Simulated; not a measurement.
**TiAl2: how the settings move a single-point run**

Aim: see which settings change the result for TiAl2, by how much, and at what cost.

Program: an electronic-structure code. Level of theory: reference: DFT, r2SCAN, all-electron PAW with datasets made for the crystal, scalar-relativistic. These are calculated values, not measurements.

**1. Starting point**

The structure is orthorhombic, space group Cmmm (No. 65). Conventional cell: a = 3.911 Å, b = 12.076 Å, c = 3.989 Å, α = 90.00°, β = 90.00°, γ = 90.00°. Ti (site symmetry m2m) is surrounded by 10 Al at 2.72 to 2.87 Å and 2 Ti at 2.98 Å. Around Al (site symmetry mmm) lie 4 Ti at 2.72 Å and 8 Al at 2.79 to 2.88 Å. Al (site symmetry mmm) has 4 Ti at 2.75 Å and 8 Al at 2.79 to 2.86 Å as nearest neighbours. Al (site symmetry m2m) has 6 Al at 2.71 to 2.88 Å and 6 Ti at 2.80 to 2.87 Å as nearest neighbours.

Structure file:

```cif
data_structure
_symmetry_space_group_name_H-M 'P 1'
_symmetry_Int_Tables_number 1
_cell_length_a 6.3465
_cell_length_b 6.3465
_cell_length_c 3.9889
_cell_angle_alpha 90.000
_cell_angle_beta 90.000
_cell_angle_gamma 144.109
_cell_volume 94.19
loop_
_atom_site_label
_atom_site_type_symbol
_atom_site_fract_x
_atom_site_fract_y
_atom_site_fract_z
_atom_site_occupancy
Ti1 Ti 0.84334 0.15666 0.00000 1
Ti2 Ti 0.15666 0.84334 0.00000 1
Al1 Al 0.50000 0.50000 0.00000 1
Al2 Al 0.00000 0.00000 0.50000 1
Al3 Al 0.67235 0.32765 0.50000 1
Al4 Al 0.32765 0.67235 0.50000 1
```

**2. The reference run**

input.yaml reads:

```yaml
crystal:
  lattice:
    - [1.9554675547, -6.0377694237, 0.0]
    - [1.9554675547, 6.0377694237, 0.0]
    - [0.0, 0.0, 3.98894172]
  atoms:
    - { symbol: Ti, position: [0.84334424, 0.15665576, 0.0] }
    - { symbol: Ti, position: [0.15665576, 0.84334424, 0.0] }
    - { symbol: Al, position: [0.5, 0.5, 0.0] }
    - { symbol: Al, position: [0.0, 0.0, 0.5] }
    - { symbol: Al, position: [0.67234982, 0.32765018, 0.5] }
    - { symbol: Al, position: [0.32765018, 0.67234982, 0.5] }
kpoints:
  mp_grid: { grid: [8, 8, 7] }
  band_path:
    path:
      - [0.0, 0.0, 0.0]
      - [-0.5, 0.5, 0.0]
      - [-0.2762233511, 0.7237766489, 0.0]
      - [0.2762233511, 0.2762233511, 0.0]
      - [0.0, 0.0, 0.0]
      - [0.0, 0.0, 0.5]
      - [0.2762233511, 0.2762233511, 0.5]
      - [-0.2762233511, 0.7237766489, 0.5]
      - [-0.5, 0.5, 0.5]
    npoints: 8
scf:
  occupations: { method: fermi_dirac, width: 0.05 }
hamiltonian:
  xc: r2scan
  pseudopotentials: { kind: all_electron, datasets: crystal }
output:
  forces: true
  stress: true
  eigenvalues: true
  efg: { contact_densities: true }
```

Command:

```
$ dft run input.yaml --threads 2 --pin off --max-ram 6144MiB --backend cpu --events-out ev --progress --plain --runs-dir out
```

**3. Variant: xc rpbe**

Changes to input.yaml since step 2:

```diff
@@ -29,3 +29,3 @@
 hamiltonian:
-  xc: r2scan
+  xc: rpbe
   pseudopotentials: { kind: all_electron, datasets: crystal }
```

**Question.** What will these runs give? Wanted: for each run, ending; energy change; pressure; gap; force.

The runs gave:

| run | ending | energy change | pressure (GPa) | gap (eV) | force (eV/Å) | cycles | time |
| --- | --- | --- | --- | --- | --- | --- | --- |
| reference | converged | - | 0.1 | 0.00 | 0.03 | 10 | 67 s |
| 1: xc rpbe | converged | not comparable | 4.3 | 0.00 | 0.04 | 10 | 46 s |

Residual by cycle in the longest SCF loop of each run; runs are numbered as in the table. The quantity is the density residual dr2, in eV.

| cycle | reference | run 1 |
| --- | --- | --- |
| 1 | 1.55 | 1.19 |
| 2 | 0.678 | 0.573 |
| 3 | 0.198 | 0.0728 |
| 4 | 0.0342 | 0.00851 |
| 5 | 0.00681 | 0.00129 |
| 6 | 8.5e-4 | 2.5e-4 |
| 7 | 2.6e-4 | 4.5e-5 |
| 8 | 6.7e-6 | 1.8e-6 |
| 9 | 5.1e-7 | 1.7e-7 |
| 10 | 4.1e-8 | 4.5e-8 |

After a change of functional the difference of the totals has no physical meaning; the pressure goes from 0.1 to 4.3 GPa. At this fixed cell a higher pressure means that this functional prefers a larger volume than the reference. Cost: 46 s against 67 s.

Changed settings gave other datasets; differences in energy of a few meV/atom between such runs can come from the datasets alone.

Hardware used for the timed runs behind this: 2 threads of Arm Neoverse N1. The hosts were shared with other jobs. The program was a development build.
